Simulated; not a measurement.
## BAs: a vibration from a frozen displacement

Theory: DFT PBE, scalar-relativistic, plane waves, PAW. Cutoff 420 eV, Γ-centred 6×6×6 k-points, Gaussian smearing of 0.05 eV. No spin polarisation. Energies are free energies at this smearing, counted from the undisturbed cell; pressure is positive in compression.

The starting cell (relaxed at this level):

```
B As
1.0
     4.80882    0.00000    0.00000
     0.00000   -4.80882    0.00000
     0.00000    0.00000   -4.80882
B As
4 4
Direct
  0.00000 0.00000 0.00000
  0.50000 0.50000 0.00000
  0.50000 0.00000 0.50000
  0.00000 0.50000 0.50000
  0.75000 0.75000 0.75000
  0.25000 0.25000 0.75000
  0.25000 0.75000 0.25000
  0.75000 0.25000 0.25000
```

Atom 5 (As) is moved by x along the Cartesian unit vector (0.000, 1.000, 0.000); the cell and all other atoms stay fixed. The cell's volume is 111.20 Å³; the moved atoms weigh 74.922 u together and the others 268.005 u. Some rows repeat others by symmetry and weren't run.

| x (Å) | ΔE (meV/cell) | total force on the moved atoms along the move (eV/Å) | pressure (GPa) |
| --- | --- | --- | --- |
| -0.1000 | 94.90 | 1.8923 | 0.2366 |
| -0.0900 | 76.92 | 1.7050 | 0.1995 |
| -0.0800 | 60.80 | 1.5172 | 0.1663 |
| -0.0700 | 46.57 | 1.3287 | 0.1369 |
| -0.0600 | 34.23 | 1.1398 | 0.1115 |
| -0.0500 | 23.78 | 0.9505 | 0.0899 |
| -0.0400 | 15.22 | 0.7608 | 0.0723 |
| -0.0300 | 8.56 | 0.5709 | 0.0586 |
| -0.0200 | 3.81 | 0.3807 | 0.0488 |
| 0.0000 | 0.00 | 0.0000 | 0.0410 |
| 0.0200 | 3.81 | -0.3807 | 0.0488 |
| 0.0300 | 8.56 | -0.5709 | 0.0586 |
| 0.0400 | 15.22 | -0.7608 | 0.0723 |
| 0.0500 | 23.78 | -0.9505 | 0.0899 |
| 0.0600 | 34.23 | -1.1398 | 0.1115 |
| 0.0700 | 46.57 | -1.3287 | 0.1369 |
| 0.0800 | 60.80 | -1.5172 | 0.1663 |
| 0.0900 | 76.92 | -1.7050 | 0.1995 |
| 0.1000 | 94.90 | -1.8923 | 0.2366 |

What frequency belongs to this motion?

The force constant is k = −dF/dx = 19.035 eV/Å², from the parabola through x = -0.0200, 0 and 0.0200. In every cell the moved atoms swing against the rest, so the mass is μ = m₁m₂/(m₁ + m₂) = 58.553 u, and ν̃ = 521.5 cm⁻¹ × √(|k|/μ) = 297 cm⁻¹. The pattern needn't be a normal mode: ν̃² is then a weighted mean of the squared nonzero frequencies at the zone centre of this cell, taken without macroscopic field, so it lies between the lowest and the highest of them.

How far does the harmonic law reach?

At x = -0.100 Å, kx²/2 = 95.18 meV against the computed 94.90 meV (-0.3 %): the well is still close to harmonic there.

The pressure changes with x². What does that say about the frequency under compression?

With E = k(V)x²/2, k ∝ V^(−2γ) and x scaling with the cell as V^(1/3), P − P0 = −∂E/∂V = (2γ − 2/3) ΔE/V. At x = 0.0300 Å, V(P − P0) = 111.20 × 0.01762 / 160.2 eV = 12.23 meV and ΔE = 8.56 meV, so γ = 1/3 + V(P − P0)/(2ΔE) = 1.05. This is the Grüneisen parameter of the motion under uniform scaling of the cell: shrinking the cell evenly by 1 % in volume raises the frequency by about 1.05 %.

The restoring force on arsenic is stiff, as expected of a strongly covalent network whose two elements differ little in electronegativity. The modest 297 cm⁻¹ therefore reflects the heavy arsenic mass rather than weak bonding. It shouldn't be read as the Raman line of BAs, which lies much higher: there the whole boron sublattice moves against the arsenic one, and the light boron does most of the moving. Displacing a single arsenic atom instead mixes in folded zone-boundary vibrations, many of them acoustic in character.

The near-perfect parabola is partly a matter of direction. Tetrahedral site symmetry makes the energy even in x along a cube axis, so only the weak softening from quartic and higher terms remains. Along a B–As bond a cubic term is allowed, and the scan says nothing about its size. Likewise, the positive Grüneisen parameter is an average over the modes involved; it doesn't rule out individual transverse acoustic modes that stiffen little, or even soften, under compression, as is common in tetrahedral semiconductors.

Cost: 10 of the runs behind this (PBE single point; inputs of 8 atoms) needed 3.8 to 13 s of wall time each (median 9.8 s), on one thread of Intel Xeon 6975P-C (Granite Rapids). Launch command: `dft run input.yaml --threads 1 --pin off --max-ram 2560MiB --backend cpu --events-out ev --progress --plain --runs-dir out`. The hosts were shared with other jobs. The program was a development build.
